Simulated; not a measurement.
Wanted: the native input for a run.

```yaml
Task: single point
Functional: PBE
Potentials_or_basis: built-in PAW
Cutoff: "420 eV (not typed: the program's choice for these potentials)"
k_mesh: 5 × 5 × 1
Occupations: fermi-dirac, width 0.05 eV
Spin: no spin polarisation
Boundary_along_the_surface_normal: dipole_correction
Miller: "[0, 0, 1]"
Adsorbate: H2S
Bulk_formula: WS2
```

The system is H2W4S9, a slab with vacuum.

```xyz
15
Lattice="6.3160 0.0000 0.0000 -3.1580 5.4698 0.0000 0.0000 0.0000 22.1831" Properties=species:S:1:pos:R:3 pbc="T T T"
S     3.1580    1.8233    8.0000
S     1.5790    4.5582    8.0000
S     0.0000    1.8233    8.0000
S    -1.5790    4.5582    8.0000
W     1.5790    0.9116    9.5840
W     0.0000    3.6465    9.5840
W     4.7370    0.9116    9.5840
W     3.1580    3.6465    9.5840
S     3.1580    1.8233   11.1304
S     1.5790    4.5582   11.1304
S     0.0000    1.8233   11.1304
S    -1.5790    4.5582   11.1304
S    -1.1514    5.3886   14.0431
H    -1.5790    4.5582   12.9904
H     0.1806    5.3653   13.5893
```

The cell isn't the ideal one: H2S (tilted) over a top site of the (0 0 1) slab of WS2, cut from the database cell, not relaxed.

These files were run (other wordings do the same):

input.yaml

```yaml
crystal:
  lattice:
    - [6.3160015371, 0.0, 0.0]
    - [-3.1580007687, 5.4698177815, 0.0]
    - [0.0, 0.0, 22.183055307]
  atoms:
    - { symbol: S, position: [0.6666666667, 0.3333333333, 0.3606356243] }
    - { symbol: S, position: [0.6666666667, 0.8333333333, 0.3606356243] }
    - { symbol: S, position: [0.1666666667, 0.3333333333, 0.3606356243] }
    - { symbol: S, position: [0.1666666667, 0.8333333333, 0.3606356243] }
    - { symbol: W, position: [0.3333333333, 0.1666666667, 0.4320403875] }
    - { symbol: W, position: [0.3333333333, 0.6666666667, 0.4320403875] }
    - { symbol: W, position: [0.8333333333, 0.1666666667, 0.4320403875] }
    - { symbol: W, position: [0.8333333333, 0.6666666667, 0.4320403875] }
    - { symbol: S, position: [0.6666666667, 0.3333333333, 0.5017503294] }
    - { symbol: S, position: [0.6666666667, 0.8333333333, 0.5017503294] }
    - { symbol: S, position: [0.1666666667, 0.3333333333, 0.5017503294] }
    - { symbol: S, position: [0.1666666667, 0.8333333333, 0.5017503294] }
    - { symbol: S, position: [0.3102709245, 0.9851453141, 0.6330532523] }
    - { symbol: H, position: [0.1666666667, 0.8333333333, 0.585598112] }
    - { symbol: H, position: [0.5190478328, 0.9808933134, 0.6125961965] }
hamiltonian:
  xc: pbe
  pseudopotentials: { kind: paw }
kpoints:
  mp_grid: { grid: [5, 5, 1] }
scf:
  occupations: { method: fermi_dirac, width: 0.05 }
output:
  forces: true
  eigenvalues: true
efield:
  axis: 3
  dipole_correction: true
  ramp_width: 0.04
```

Potentials or basis: built-in PAW.

Run with:

```console
$ dft run input.yaml --threads 4 --pin off --max-ram 11264MiB --backend cpu --events-out ev --progress --plain --runs-dir out
```

Results of the run:

```yaml
Largest_force: 1.434 eV/Å
Band_gap_on_the_k_mesh: 1.87 eV, indirect (least direct gap 2.14 eV)
Work_function_of_the_upper_face: 5.47 eV
Work_function_of_the_lower_face: 4.59 eV
Dipole_across_the_slab: -0.168 e·Å
```

Caveat: odd divisions of the mesh miss points on the zone boundary, where band edges often lie, so the gap on the mesh can be too wide; spin-orbit coupling is left out, which moves the levels of the heavy elements.

Run time: 17 s on 4 threads of Arm Neoverse V2, with other jobs on the host, peak memory 1.7 GiB.
